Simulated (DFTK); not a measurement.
The system is SiRu.

```
Ru Si
1.0
     2.91612    0.00000    0.00000
     0.00000    2.91612    0.00000
     0.00000    0.00000    2.91612
Ru Si
1 1
Direct
  0.00000 0.00000 0.00000
  0.50000 0.50000 0.50000
```

The cell comes from a database or a generator and needn't be the stable form of this composition.

Program: DFTK 0.8.2. Alike in all runs: no spin polarisation; cell as given.

Problem. Order these runs on this cell by their pressure, lowest first.
A. level r2SCAN+U; potentials or basis in-house norm-conserving set (r2SCAN, scalar relativistic); U Ru d U = 1 eV; k mesh 4 × 4 × 4; cutoff (eV) 1143; smearing fermi-dirac 0.1 eV; start of the occupations hund; symmetries used no; SCF solver ScfAndersonSolver; mesh quality coarse
B. level PBEsol+U; potentials or basis SPMS 1.0 (PBE); U Ru d U = 3 eV; k mesh 8 × 8 × 8; cutoff (eV) 816; smearing fermi-dirac 0.1 eV; start of the occupations random; symmetries used no; mesh quality not flagged
C. level PBE; potentials or basis dojo.nc.sr.pbe.v0_4_1.standard.upf (PBE); k mesh 9 × 9 × 9; cutoff (eV) 1143; smearing fermi-dirac 0.05 eV; mesh quality not flagged

Solution. B (-3.9 GPa), A (1.1 GPa), C (6.0 GPa).

Caveats: some runs use coarse meshes; the Hubbard orbitals reach further out than in other programs, which can move energies by up to some tens of meV an atom (some runs); U without spin polarisation on a metal has little footing (some runs); the U is typed as a test and isn't derived for this compound (some runs); the potentials were made for another functional, which shifts forces and pressure (some runs).

Wall times with 2 atoms in the input: PBE single point, 3.1 min on one thread of AMD EPYC 7571; r2SCAN+U band structure, 7 min on one thread of Intel Xeon Platinum 8488C (Sapphire Rapids); PBEsol+U single point, 13 min on one thread of Intel Xeon Platinum 8488C (Sapphire Rapids). Launch command: `julia --threads=1 run.jl`. This isn't a like-for-like benchmark. The hosts were shared, so the times are rough.
